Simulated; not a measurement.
## Mn₂Sn (P6_3/mmc): electronic heat capacity from the density of states

The calculation used an electronic-structure code, DFT PBE, scalar-relativistic, plane waves, PAW.

Cutoff 420 eV; k points 9×9×8 on the computed 6-atom cell (Γ-centred); Gaussian smearing, width 0.10 eV; collinear spin from starting moments 3.48 3.48 3.19 3.19 0 0 μB.

Relaxed cell: P6_3/mmc, a = 4.502 Å, b = 4.502 Å, c = 5.488 Å, α = 90.00°, β = 90.00°, γ = 120.00°, 6 atoms in the primitive cell. Whether it is the stable form of this composition wasn't checked.

The density of states at the Fermi level is 3.404 states/eV in the cell of 6 atoms (2 formula units; both spins, tetrahedra on a 14×14×12 mesh). The run ends with a moment of 12.18 μB a cell (largest on a site 3.16 μB), and the figure is for this state; a paramagnetic sample can have a quite different one. Another magnetic order, if the compound takes it, can change N(E_F) and the shape of the cell a good deal.

Problem. What Sommerfeld coefficient does this give?

Solution. Per formula unit N(E_F) = 1.702 states/eV. γ = (π²/3) k_B² N(E_F) N_A = 2.357 mJ/(mol K²) per state/eV, so γ = 4.0 mJ/(mol K²), a mole of formula units. This is the bare band result: a measured γ of the same phase and magnetic order is as a rule larger by a factor 1 + λ from phonons and spin fluctuations. N(E_F) at one energy is sensitive to the mesh where the density of states has sharp peaks.

The run saw a state lower than the one given here. Only parallel moments were tried here.

Only this magnetic start was tried.

A run of the calculation behind this (6 atoms in its input, 2 SCF iterations) took 3.5 min on one thread of Arm Neoverse V2. Launch command: `dft run input.yaml --threads 1 --pin off --max-ram 2560MiB --backend cpu --events-out ev --progress --plain --runs-dir out`. The host was shared, and the program was a development build.
